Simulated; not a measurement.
Cu:

```
Cu
1.0
     2.53410    0.00000    0.00000
    -1.26705    2.19459    0.00000
     0.00000    0.00000    4.11257
Cu
2
Direct
  0.66667 0.33333 0.75000
  0.33333 0.66667 0.25000
```

This isn't the form of Cu at room conditions, which is fcc.

Base run:

| Property | Result |
| --- | --- |
| Program | unnamed code |
| Functional | PBEsol |
| Potentials or basis | all-electron LAPW, scalar-relativistic |
| Cutoff | 304 eV |
| Density cutoff | 1214 eV |
| Basis error allowed | 0.001 eV/atom |
| k mesh | 12 × 12 × 7 |
| Occupations | fermi-dirac, width 0.05 eV |
| Spin | no spin polarisation |

Its results: pressure -1.4 GPa.

Question: After a change of settings the same cell gave: pressure 0.3 GPa. Which change was it?
A. functional from PBEsol to r2SCAN
B. functional from PBEsol to LDA
C. functional from PBEsol to LDA; occupations from fermi-dirac, width 0.05 eV to gaussian, width 0.05 eV

Answer: A.

Not every run made on this cell is shown here.

Run times: 4 timed runs behind this (inputs of 2 atoms) took 12 to 15 s of wall time each, on one thread of various AMD EPYC, Arm Neoverse and Intel Xeon processors. The hosts were shared with other jobs. The program was a development build.
